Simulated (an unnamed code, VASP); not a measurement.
One calculation of YH3O3, two programs

```xyz
14
Lattice="6.2610 0.0000 0.0000 -3.1305 5.4222 0.0000 0.0000 0.0000 3.5440" Properties=species:S:1:pos:R:3 pbc="T T T"
Y     0.0000    3.6148    0.8860
Y     3.1305    1.8074    2.6580
H     1.3011    0.7327    0.8860
H     0.0160    1.4931    2.6580
H     4.9759    0.7604    0.8860
H     1.8294    4.6895    2.6580
H     3.1145    3.9291    0.8860
H    -1.8454    4.6618    2.6580
O     1.5001    1.6825    0.8860
O    -0.7070    2.1403    2.6580
O     4.0539    0.4579    0.8860
O     1.6304    3.7397    2.6580
O     3.8375    3.2818    0.8860
O    -0.9234    4.9643    2.6580
```

Alike in both runs: functional PBE; k mesh 5 × 5 × 7; occupations fermi-dirac, width 0.02 eV; no spin polarisation.

The unnamed code relaxed the structure, and its values are those at the end. VASP's run is a single point on that final structure, the one shown.

|  | VASP | unnamed code |
| --- | --- | --- |
| version | VASP 6.6.1 | unnamed code |
| potentials or method | VASP PAW PBE potentials, release 64 (Y_sv, H, O) | plane-wave PAW, scalar-relativistic |
| plane-wave cutoff (eV) | 520 | 420 |
| valence electrons in the cell | 64 | 64 |

The unnamed code gave:

```
gap on the k mesh at the Fermi level (eV) : 3.86
pressure (GPa)                            : 2.3
rms of the force components (eV/Å)        : 0.003
```

Problem. Which values does VASP return?

Solution. gap on the k mesh at the Fermi level (eV): 3.82; pressure (GPa): 2.4; rms of the force components (eV/Å): 0.063.

The functional is the same, so the differences come from potentials, cutoffs and numerics. The unnamed code warned: «gradients_without_spin_orbit».

Caveats: an odd mesh through Γ misses points on the zone boundary, where band edges often lie.

Cost of the runs:

- unnamed code: 24 s of wall time on 1 thread of an Intel Xeon Platinum 8488C (Sapphire Rapids), started by `dft run input.yaml --threads 1 --pin off --max-ram 2560MiB --backend cpu --events-out ev --progress --plain --runs-dir out`.

Each run was timed once on a shared host, so it is rough. The unnamed code's time covers its whole relaxation, of 6 steps. The unnamed code was a development build. These times show the scale of the cost.
